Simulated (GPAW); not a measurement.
# Ti (P6_3/mmc) in GPAW: a series of runs

The runs below take Ti through relaxation of cell and atoms, with PBEsol.

Everything below comes from runs of GPAW 26.7.0. Logs are shortened: lines on timing, memory, paths and dates and some standing lists are left out, and cuts for length are marked. The log counts tension as positive stress, the text compression.

### Step 1. Starting point

It takes space group P6_3/mmc (No. 194, hexagonal). The conventional cell has a = 2.950 Å, b = 2.950 Å, c = 4.680 Å, α = 90.00°, β = 90.00°, γ = 120.00°. Ti (site symmetry -6m2) has 12 Ti at 2.89 to 2.95 Å as nearest neighbours.

### Step 2. Relaxation of cell and atoms, PBEsol, target pressure 10 GPa, at which the enthalpy is minimised

Input file run.py:

```python
from ase import Atoms
from ase.filters import FrechetCellFilter
from ase.io import write
from ase.optimize import BFGS
from ase.units import GPa
from gpaw import GPAW, PW, setup_paths

setup_paths.insert(0, '.')

atoms = Atoms(['Ti', 'Ti'],
              cell=[[2.95, 0.0, 0.0],
                    [-1.475, 2.5547749412, 0.0],
                    [0.0, 0.0, 4.68]],
              scaled_positions=[[0.6666666667, 0.3333333333, 0.75],
                                [0.3333333333, 0.6666666667, 0.25]],
              pbc=True)

calc = GPAW(mode=PW(600),
            xc='PBEsol',
            kpts={'size': (8, 8, 4), 'gamma': True},
            occupations={'name': 'fermi-dirac', 'width': 0.05},
            nbands=24,
            convergence={'density': 1e-05, 'forces': 0.0001},
            maxiter=150,
            txt='gpaw.txt')
atoms.calc = calc
opt = BFGS(FrechetCellFilter(atoms, scalar_pressure=10 * GPa), trajectory='relax.traj', logfile='-')
done = opt.run(fmax=0.02, steps=60)
calc.write('gs.gpw')
write('result.traj', atoms)
print('Converged:', done)
print('Cell:', atoms.cell.cellpar().round(4))
print('Volume:', round(atoms.get_volume(), 4))
print(atoms.get_scaled_positions().round(5))
```

Potentials or basis: PAW data sets generated in the run's folder for this functional, pw.

On the command line:

```
> gpaw-setup -f PBEsol Ti
> OMP_NUM_THREADS=1 python run.py
```

gpaw.txt:

```text
__  _  _
 | _ |_)|_||  |
 |__||  | ||/\| - 26.7.0

Input parameters:
  mode=PW(ecut=600.0),
  convergence={'density': 1e-05, 'forces': 0.0001},
  kpts=MonkhorstPack(size=(8, 8, 4), gamma=True),
  maxiter=150,
  nbands=24,
  occupations=Occupations(name='fermi-dirac', width=0.05),
  xc=XC(name='PBEsol')

Diagonalizing LCAO Hamiltonian
Converting LCAO to pw mode

          Ti

        Ti

Atoms  # Å, Bohr magnetons
|   | symbol |         x |        y |        z |    initial magnetic moments |
|---|--------|-----------|----------|----------|-----------------------------|
| 0 |     Ti |  1.475000 | 0.851592 | 3.510000 | ( 0.0000,  0.0000,  0.0000) |
| 1 |     Ti | -0.000000 | 1.703183 | 1.170000 | ( 0.0000,  0.0000,  0.0000) |

Unit cell  # Å
| periodic |         x |        y |        z |  lengths |     angles |
|----------|-----------|----------|----------|----------|------------|
|      yes |  2.950000 | 0.000000 | 0.000000 | 2.950000 |  90.000000 |
|      yes | -1.475000 | 2.554775 | 0.000000 | 2.950000 |  90.000000 |
|      yes |  0.000000 | 0.000000 | 4.680000 | 4.680000 | 120.000000 |

Number of symmetries: 12
Symmetry operations  # r_c * U_cc + t_c -> r_c
|    | kind |            matrix            |
|----|------|------------------------------|
|  0 |  σ   |  1, 1, 0,  0,-1, 0,  0, 0, 1 |
|  1 |  S6  |  1, 1, 0, -1, 0, 0,  0, 0,-1 |
|  2 |  E   |  1, 0, 0,  0, 1, 0,  0, 0, 1 |
|  3 |  C2  |  1, 0, 0, -1,-1, 0,  0, 0,-1 |
|  4 |  C2  |  0, 1, 0,  1, 0, 0,  0, 0,-1 |
|  5 |  C3  |  0, 1, 0, -1,-1, 0,  0, 0, 1 |
|  6 |  S6  |  0,-1, 0,  1, 1, 0,  0, 0,-1 |
|  7 |  σ   |  0,-1, 0, -1, 0, 0,  0, 0, 1 |
|  8 |  σ   | -1, 0, 0,  1, 1, 0,  0, 0, 1 |
|  9 |  i   | -1, 0, 0,  0,-1, 0,  0, 0,-1 |
| 10 |  C3  | -1,-1, 0,  1, 0, 0,  0, 0, 1 |
| 11 |  C2  | -1,-1, 0,  0, 1, 0,  0, 0,-1 |
[... 110 lines left out ...]
SCF iterations
|iter     | |      energy | eigst |  dens |force |
|---------|-|-------------|-------|-------|------|
|iter:   1| |  -14.857862 | -0.10 |       |      |
|iter:   2| |  -14.736050 | -2.52 | -1.21 |      |
|iter:   3| |  -14.328325 | -1.29 | -1.26 |      |
|iter:   4| |  -14.331383 | -3.36 | -1.96 |      |
|iter:   5| |  -14.333175c| -3.71 | -2.29 |      |
|iter:   6| |  -14.333222c| -5.59 | -3.34 |      |
|iter:   7| |  -14.333231c| -6.31 | -3.80 |      |
|iter:   8| |  -14.333231c| -8.13c| -4.69 |      |
|iter:   9| |  -14.333231c| -8.36c| -5.21c|      |
|iter:  10| |  -14.333231c| -8.62c| -5.61c|-3.29 |
|iter:  11| |  -14.333231c| -9.47c| -6.45c|-4.86c|

Converged in 11 steps
Energy contributions relative to reference atoms: (reference = -46395.495296)

Energy contributions:
  Kinetic:           7.655707
  Coulomb:          -8.087852
  Zero:              0.046948
  External:          0.000000
  Xc:              -13.942019
  Entropy:          -0.012030
  Spinorbit:         0.000000
  ----------------------------
  Free energy:     -14.339246
  Extrapolated:    -14.333231

dipole moment: (0.000000, 0.000000, 0.000000)  # |e|*Ang
[... 44 lines left out ...]
          Ti

        Ti

Atoms  # Å, Bohr magnetons
|   | symbol |         x |        y |        z |    initial magnetic moments |
|---|--------|-----------|----------|----------|-----------------------------|
| 0 |     Ti |  1.456432 | 0.840871 | 3.463400 | ( 0.0000,  0.0000,  0.0000) |
| 1 |     Ti | -0.000000 | 1.681743 | 1.154467 | ( 0.0000,  0.0000,  0.0000) |

Unit cell  # Å
| periodic |         x |        y |        z |  lengths |     angles |
|----------|-----------|----------|----------|----------|------------|
|      yes |  2.912864 | 0.000000 | 0.000000 | 2.912864 |  90.000000 |
|      yes | -1.456432 | 2.522614 | 0.000000 | 2.912864 |  90.000000 |
|      yes |  0.000000 | 0.000000 | 4.617867 | 4.617867 | 120.000000 |

Number of symmetries: 12
Symmetry operations  # r_c * U_cc + t_c -> r_c
|    | kind |            matrix            |
|----|------|------------------------------|
|  0 |  σ   |  1, 1, 0,  0,-1, 0,  0, 0, 1 |
|  1 |  S6  |  1, 1, 0, -1, 0, 0,  0, 0,-1 |
|  2 |  E   |  1, 0, 0,  0, 1, 0,  0, 0, 1 |
|  3 |  C2  |  1, 0, 0, -1,-1, 0,  0, 0,-1 |
|  4 |  C2  |  0, 1, 0,  1, 0, 0,  0, 0,-1 |
|  5 |  C3  |  0, 1, 0, -1,-1, 0,  0, 0, 1 |
|  6 |  S6  |  0,-1, 0,  1, 1, 0,  0, 0,-1 |
|  7 |  σ   |  0,-1, 0, -1, 0, 0,  0, 0, 1 |
|  8 |  σ   | -1, 0, 0,  1, 1, 0,  0, 0, 1 |
|  9 |  i   | -1, 0, 0,  0,-1, 0,  0, 0,-1 |
| 10 |  C3  | -1,-1, 0,  1, 0, 0,  0, 0, 1 |
| 11 |  C2  | -1,-1, 0,  0, 1, 0,  0, 0,-1 |
[... 326 lines left out ...]
SCF iterations
|iter     | |      energy | eigst |  dens |force |
|---------|-|-------------|-------|-------|------|
|iter:   1| |  -14.772805 | +0.03 |       |      |
|iter:   2| |  -14.652401 | -2.28 | -1.26 |      |
|iter:   3| |  -14.246971 | -1.29 | -1.31 |      |
|iter:   4| |  -14.257145 | -3.64 | -2.15 |      |
|iter:   5| |  -14.261982 | -3.82 | -2.42 |      |
|iter:   6| |  -14.261990c| -6.34 | -3.56 |      |
|iter:   7| |  -14.261992c| -7.49c| -3.98 |      |
|iter:   8| |  -14.261992c| -7.79c| -4.95 |      |
|iter:   9| |  -14.261992c| -8.39c| -5.69c|      |
|iter:  10| |  -14.261992c| -8.89c| -6.06c|-3.63 |
|iter:  11| |  -14.261992c| -9.35c| -6.44c|-4.43c|

Converged in 11 steps
Energy contributions relative to reference atoms: (reference = -46395.495296)

Energy contributions:
  Kinetic:          19.309283
  Coulomb:         -16.329437
  Zero:              0.030527
  External:          0.000000
  Xc:              -17.267513
  Entropy:          -0.009705
  Spinorbit:         0.000000
  ----------------------------
  Free energy:     -14.266844
  Extrapolated:    -14.261992

dipole moment: (0.000000, 0.000000, 0.000000)  # |e|*Ang
[... 179 lines left out ...]
convergence criteria:
- Maximum integral of absolute [dens]ity change: 1e-05 electrons / valence electron
- Maximum change in the atomic [forces] across last 2 cycles: 0.0001 eV/Ang OR
Maximum error relative to the maximum force is below inf
- Maximum [total energy] change in last 3 cyles: 0.0005 eV / valence electron
- Maximum integral of absolute [eigenst]ate change: 4e-08 eV^2 / valence electron
maximum number of iterations: 150

SCF iterations
|iter     | |      energy | eigst |  dens |force |
|---------|-|-------------|-------|-------|------|
|iter:   1| |  -14.289660 | -1.59 |       |      |
|iter:   2| |  -14.288460 | -4.18 | -2.25 |      |
|iter:   3| |  -14.284646c| -3.36 | -2.30 |      |
|iter:   4| |  -14.284762c| -6.06 | -3.15 |      |
|iter:   5| |  -14.284809c| -5.77 | -3.42 |      |
|iter:   6| |  -14.284809c| -8.37c| -4.58 |      |
|iter:   7| |  -14.284809c| -8.17c| -4.97 |      |
|iter:   8| |  -14.284809c| -9.31c| -6.08c|      |
|iter:   9| |  -14.284809c|-10.00c| -6.58c|-4.94c|

Converged in 9 steps
Energy contributions relative to reference atoms: (reference = -46395.495296)

Energy contributions:
  Kinetic:          18.377566
  Coulomb:         -15.682572
  Zero:              0.032283
  External:          0.000000
  Xc:              -17.007236
  Entropy:          -0.009700
  Spinorbit:         0.000000
  ----------------------------
  Free energy:     -14.289659
  Extrapolated:    -14.284809

dipole moment: (0.000000, 0.000000, 0.000000)  # |e|*Ang

Fermi level: 9.739
Eigenvalues  # (at kpt = [0.000, 0.000, 0.000])
| band index |      eig [eV] | occ [0-2] |
|------------|---------------|-----------|
|          0 |       -46.702 |     2.000 |
|        ... |               |           |
|          2 |       -23.572 |     2.000 |
|          3 |       -22.659 |     2.000 |
|          4 |       -22.659 |     2.000 |
|          5 |       -22.535 |     2.000 |
|          6 |       -22.514 |     2.000 |
|          7 |       -22.514 |     2.000 |
[... 13 lines left out ...]
No gap
No difference between direct/indirect transitions

Stress tensor  # eV/Ang^3
|         x |         y |         z |
|-----------|-----------|-----------|
| -0.062709 |  0.000000 |  0.000000 |
|  0.000000 | -0.062709 |  0.000000 |
|  0.000000 |  0.000000 | -0.060110 |

Forces  # eV/Ang
|       x |       y |        z |
|---------|---------|----------|
| 0.00000 | 0.00000 |  0.00002 |  # Ti   0
| 0.00000 | 0.00000 | -0.00002 |  # Ti   1

Interpolating wave functions to new cell

          Ti

        Ti

Atoms  # Å, Bohr magnetons
|   | symbol |         x |        y |        z |    initial magnetic moments |
|---|--------|-----------|----------|----------|-----------------------------|
| 0 |     Ti |  1.414469 | 0.816644 | 3.353757 | ( 0.0000,  0.0000,  0.0000) |
| 1 |     Ti | -0.000000 | 1.633288 | 1.117920 | ( 0.0000,  0.0000,  0.0000) |

Unit cell  # Å
| periodic |         x |         y |        z |  lengths |     angles |
|----------|-----------|-----------|----------|----------|------------|
|      yes |  2.828937 | -0.000000 | 0.000000 | 2.828937 |  90.000000 |
|      yes | -1.414469 |  2.449931 | 0.000000 | 2.828937 |  90.000000 |
|      yes |  0.000000 |  0.000000 | 4.471677 | 4.471677 | 120.000000 |
[... 180 lines left out ...]
No gap
No difference between direct/indirect transitions

Stress tensor  # eV/Ang^3
|         x |         y |         z |
|-----------|-----------|-----------|
| -0.063173 |  0.000000 |  0.000000 |
|  0.000000 | -0.063173 |  0.000000 |
|  0.000000 |  0.000000 | -0.060889 |

Forces  # eV/Ang
|        x |       y |        z |
|----------|---------|----------|
| -0.00000 | 0.00000 | -0.00001 |  # Ti   0
|  0.00000 | 0.00000 |  0.00001 |  # Ti   1

Interpolating wave functions to new cell

          Ti

        Ti

Atoms  # Å, Bohr magnetons
|   | symbol |         x |        y |        z |    initial magnetic moments |
|---|--------|-----------|----------|----------|-----------------------------|
| 0 |     Ti |  1.414619 | 0.816731 | 3.351459 | ( 0.0000,  0.0000,  0.0000) |
| 1 |     Ti | -0.000000 | 1.633461 | 1.117154 | ( 0.0000,  0.0000,  0.0000) |

Unit cell  # Å
| periodic |         x |        y |         z |  lengths |     angles |
|----------|-----------|----------|-----------|----------|------------|
|      yes |  2.829238 | 0.000000 |  0.000000 | 2.829238 |  90.000000 |
|      yes | -1.414619 | 2.450192 | -0.000000 | 2.829238 |  90.000000 |
|      yes |  0.000000 | 0.000000 |  4.468613 | 4.468613 | 120.000000 |

Number of symmetries: 12
Symmetry operations  # r_c * U_cc + t_c -> r_c
|    | kind |            matrix            |
|----|------|------------------------------|
|  0 |  σ   |  1, 1, 0,  0,-1, 0,  0, 0, 1 |
|  1 |  S6  |  1, 1, 0, -1, 0, 0,  0, 0,-1 |
|  2 |  E   |  1, 0, 0,  0, 1, 0,  0, 0, 1 |
|  3 |  C2  |  1, 0, 0, -1,-1, 0,  0, 0,-1 |
|  4 |  C2  |  0, 1, 0,  1, 0, 0,  0, 0,-1 |
|  5 |  C3  |  0, 1, 0, -1,-1, 0,  0, 0, 1 |
|  6 |  S6  |  0,-1, 0,  1, 1, 0,  0, 0,-1 |
|  7 |  σ   |  0,-1, 0, -1, 0, 0,  0, 0, 1 |
|  8 |  σ   | -1, 0, 0,  1, 1, 0,  0, 0, 1 |
|  9 |  i   | -1, 0, 0,  0,-1, 0,  0, 0,-1 |
| 10 |  C3  | -1,-1, 0,  1, 0, 0,  0, 0, 1 |
| 11 |  C2  | -1,-1, 0,  0, 1, 0,  0, 0,-1 |
[... 167 lines left out ...]
Stress tensor  # eV/Ang^3
|         x |         y |         z |
|-----------|-----------|-----------|
| -0.063381 | -0.000000 |  0.000000 |
|  0.000000 | -0.063381 |  0.000000 |
|  0.000000 |  0.000000 | -0.061932 |

Forces  # eV/Ang
|        x |        y |        z |
|----------|----------|----------|
| -0.00000 |  0.00000 |  0.00003 |  # Ti   0
|  0.00000 | -0.00000 | -0.00003 |  # Ti   1

# Writing to gs.gpw (mode='')
```

It took 72 s on 1 thread of Arm Neoverse V2, shared host; peak memory 0.23 GiB.

What came out:

```
Free energy                                            : -14.2875 eV
Relaxed volume                                         : 15.49 Å³/atom
Relaxed cell                                           : a = 2.829 Å, b = 2.829 Å, c = 4.469 Å, α = 90.00°, β = 90.00°, γ = 120.00°
Space group after relaxing (to 0.05 Å)                 : P6_3/mmc (No. 194)
Energy change on relaxing (the enthalpy is what falls) : +25.3 meV/atom
Ionic steps                                            : 6
Pressure after relaxing                                : 10.1 GPa
Band gap on the k mesh                                 : none (metal or under the smearing width)
```

Step by step:
| step | energy change (eV) | largest force (eV/Å) | pressure (GPa) | volume (Å³) |
| --- | --- | --- | --- | --- |
| 1 | 0.0000 | 0.0000 | -6.41 | 35.27 |
| 2 | -0.0300 | 0.0000 | -2.30 | 33.93 |
| 3 | 0.0712 | 0.0000 | 11.54 | 30.70 |
| 4 | 0.0484 | 0.0000 | 9.91 | 31.01 |
| 5 | 0.0496 | 0.0000 | 10.00 | 30.99 |
| 6 | 0.0506 | 0.0000 | 10.08 | 30.98 |

Final structure:
```cif
data_structure
_symmetry_space_group_name_H-M 'P 1'
_symmetry_Int_Tables_number 1
_cell_length_a 2.8292
_cell_length_b 2.8292
_cell_length_c 4.4686
_cell_angle_alpha 90.000
_cell_angle_beta 90.000
_cell_angle_gamma 120.000
_cell_volume 30.98
loop_
_atom_site_label
_atom_site_type_symbol
_atom_site_fract_x
_atom_site_fract_y
_atom_site_fract_z
_atom_site_occupancy
Ti1 Ti 0.66667 0.33333 0.75000 1
Ti2 Ti 0.33333 0.66667 0.25000 1
```

Caveat: the real-space grid changes only in steps as the cell moves.

### Step 3. Relaxation of cell and atoms, PBEsol, target pressure 20 GPa, at which the enthalpy is minimised

Edit run.py of step 2 so:

```diff
@@ -26,3 +26,3 @@
 atoms.calc = calc
-opt = BFGS(FrechetCellFilter(atoms, scalar_pressure=10 * GPa), trajectory='relax.traj', logfile='-')
+opt = BFGS(FrechetCellFilter(atoms, scalar_pressure=20 * GPa), trajectory='relax.traj', logfile='-')
 done = opt.run(fmax=0.02, steps=60)
```

Potentials or basis: PAW data sets generated in the run's folder for this functional, pw.

On the command line:

```
> gpaw-setup -f PBEsol Ti
> OMP_NUM_THREADS=1 python run.py
```

Wall time 62 s (1 thread of Arm Neoverse V2, shared host); peak memory 0.21 GiB.

It converged, with:

```yaml
Free_energy: -14.1173 eV
Relaxed_volume: 14.63 Å³/atom
Relaxed_cell: a = 2.775 Å, b = 2.775 Å, c = 4.389 Å, α = 90.00°, β = 90.00°, γ = 120.00°
Space_group_after_relaxing_to_0.05_Å: P6_3/mmc (No. 194)
Energy_change_on_relaxing_the_enthalpy_is_what_falls: +110.5 meV/atom
Ionic_steps: 5
Pressure_after_relaxing: 20.0 GPa
Band_gap_on_the_k_mesh: none (metal or under the smearing width)
```

The path:
```tsv
step	energy change (eV)	largest force (eV/Å)	pressure (GPa)	volume (Å³)
1	0.0000	0.0000	-6.41	35.27
2	-0.0302	0.0000	0.52	33.14
3	0.2880	0.0000	23.17	28.79
4	0.2167	0.0000	19.78	29.30
5	0.2211	0.0000	20.00	29.26
```

Final structure:
```xyz
2
Lattice="2.7746 0.0000 0.0000 -1.3873 2.4029 0.0000 0.0000 0.0000 4.3889" Properties=species:S:1:pos:R:3 pbc="T T T"
Ti    1.3873    0.8010    3.2917
Ti    0.0000    1.6019    1.0972
```

Levels at points of the mesh, in eV from the Fermi level:
| k point | band 10 | band 11 | band 12 | band 13 | band 14 | band 15 |
| --- | --- | --- | --- | --- | --- | --- |
| (0.00, 0.00, 0.00) | -3.17 | 0.81 | 0.81 | 0.99 | 1.34 | 1.46 |
| (0.00, 0.00, 0.50) | -4.45 | 0.06 | 0.06 | 0.69 | 0.69 | 0.69 |
| (0.50, 0.50, 0.00) | -2.59 | -2.38 | -0.41 | 0.43 | 0.77 | 1.42 |
| (0.50, 0.50, 0.50) | -3.08 | -1.09 | -1.09 | 1.85 | 1.85 | 2.03 |

Caveat: the real-space grid changes only in steps as the cell moves; the volume moved by over 15 % at a fixed basis, so the end points are rough.

### Step 4. Relaxation of cell and atoms, PBEsol, target pressure 30 GPa, at which the enthalpy is minimised

Edit run.py of step 3 so:

```diff
@@ -26,3 +26,3 @@
 atoms.calc = calc
-opt = BFGS(FrechetCellFilter(atoms, scalar_pressure=20 * GPa), trajectory='relax.traj', logfile='-')
+opt = BFGS(FrechetCellFilter(atoms, scalar_pressure=30 * GPa), trajectory='relax.traj', logfile='-')
 done = opt.run(fmax=0.02, steps=60)
```

On the command line:

```
> gpaw-setup -f PBEsol Ti
> OMP_NUM_THREADS=1 python run.py
```

Wall time 62 s (1 thread of Arm Neoverse V2, shared host); peak memory 0.22 GiB.

It converged, with:

- Free energy: -13.8913 eV
- Relaxed volume: 13.93 Å³/atom
- Relaxed cell: a = 2.729 Å, b = 2.729 Å, c = 4.320 Å, α = 90.00°, β = 90.00°, γ = 120.00°
- Space group after relaxing (to 0.05 Å): P6_3/mmc (No. 194)
- Energy change on relaxing (the enthalpy is what falls): +223.9 meV/atom
- Ionic steps: 5
- Pressure after relaxing: 30.0 GPa
- Band gap on the k mesh: none (metal or under the smearing width)

Stress tensor (GPa, compression positive):
```
29.90  0.00  0.00
 0.00 29.90  0.00
 0.00  0.00 30.18
```

The path:
```csv
step,energy change (eV),largest force (eV/Å),pressure (GPa),volume (Å³)
1,0.0000,0.0000,-6.41,35.27
2,-0.0161,0.0000,3.59,32.37
3,0.5703,0.0000,34.77,27.28
4,0.4399,0.0000,29.68,27.91
5,0.4478,0.0000,29.99,27.87
```

Final structure:
```
Ti
1.0
     2.72910    0.00000    0.00000
    -1.36455    2.36347    0.00000
     0.00000    0.00000    4.32019
Ti
2
Direct
  0.66667 0.33333 0.75000
  0.33333 0.66667 0.25000
```

Levels at points of the mesh, in eV from the Fermi level:
```
           k point  band 9  band 10  band 11  band 12  band 13  band 14  band 15  band 16
(0.00, 0.00, 0.00)   -6.58    -3.31     0.81     0.81     1.01     1.51     1.51     1.55
(0.00, 0.00, 0.50)   -4.44    -4.44     0.06     0.06     0.69     0.69     0.69     0.69
(0.50, 0.50, 0.00)   -2.97    -2.65    -2.55    -0.29     0.42     0.82     1.50     4.35
(0.50, 0.50, 0.50)   -3.24    -3.24    -1.19    -1.19     2.06     2.06     2.13     2.13
```

Caveat: the real-space grid changes only in steps as the cell moves; the volume moved by over 15 % at a fixed basis, so the end points are rough.

### Step 5. Overview

| cell | target pressure | gap on the mesh (eV) | pressure (GPa) |
| --- | --- | --- | --- |
| relaxed to 10 GPa | 10 GPa | none | 10.1 |
| relaxed to 20 GPa | 20 GPa | none | 20.0 |
| relaxed to 30 GPa | 30 GPa | none | 30.0 |

Alike in all rows: task relaxation of cell and atoms; level PBEsol; potentials or basis PAW data sets generated in the run's folder for this functional, pw; no spin polarisation; k mesh 8 × 8 × 4; cutoff (eV) 600; smearing fermi-dirac 0.05 eV.

Caveats: the real-space grid changes only in steps as the cell moves; the volume moved by over 15 % at a fixed basis, so the end points are rough (some runs).

Absolute energies hang on the potentials; compare differences alone.
